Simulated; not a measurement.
## Stress against strain in BAs

```xyz
2
Lattice="0.0000 2.3885 2.3885 2.3885 0.0000 2.3885 2.3885 2.3885 0.0000" Properties=species:S:1:pos:R:3 pbc="T T T"
B     0.0000    0.0000    0.0000
As    3.5827    3.5827    3.5827
```

Atoms are numbered in the order listed.

The cell is COD entry 9008833, as deposited and not checked against the literature; nothing was relaxed.

Level of theory: DFT, PBE, all-electron LAPW, scalar-relativistic.

The runs use a Γ-centred 15×15×15 k mesh, Fermi–Dirac smearing of 0.03 eV, basis error target 0.25 meV/atom, no spin polarisation.

The strain is applied along the Cartesian axes of the cell as listed (γ is the engineering shear, twice εxy = εyz = εzx). Fractional coordinates are held (clamped ions).

σ is the change of stress from the unstrained cell, whose pressure is 2.73 GPa (positive in compression); in σ tension is positive, so slopes are stress–strain coefficients at that pressure.

Only quantities that a quadratic follows smoothly over the whole series are listed; rougher ones are left out.

```tsv
γ	σxy (GPa)
-0.0300	-5.37
-0.0200	-3.52
-0.0100	-1.73
0.0000	0.00
0.0200	3.29
0.0300	4.86
```

Q: Fit the series and read off the stiffness at zero strain.

A: Least-squares fits y = p0 + p1 x + p2 x² to the rows give σxy (GPa): p1 = 170, p2 = -280. So C44 (clamped ions) = 170 GPa.

Q: One run, at γ = 0.0100, is withheld. Predict its row.

A: The fits give 1.68; the run gave 1.67.

Run times: 7 timed runs behind this (inputs of 2 atoms) took 37 to 66 s of wall time each (median 65 s), on one thread of Intel Xeon Platinum 8488C (Sapphire Rapids), where recorded. Launch command of the longest: `dft run input.yaml --threads 1 --pin off --max-ram 3072MiB --backend cpu --events-out ev --progress --plain --runs-dir out`. Some hosts were shared with other jobs. The program was a development build.
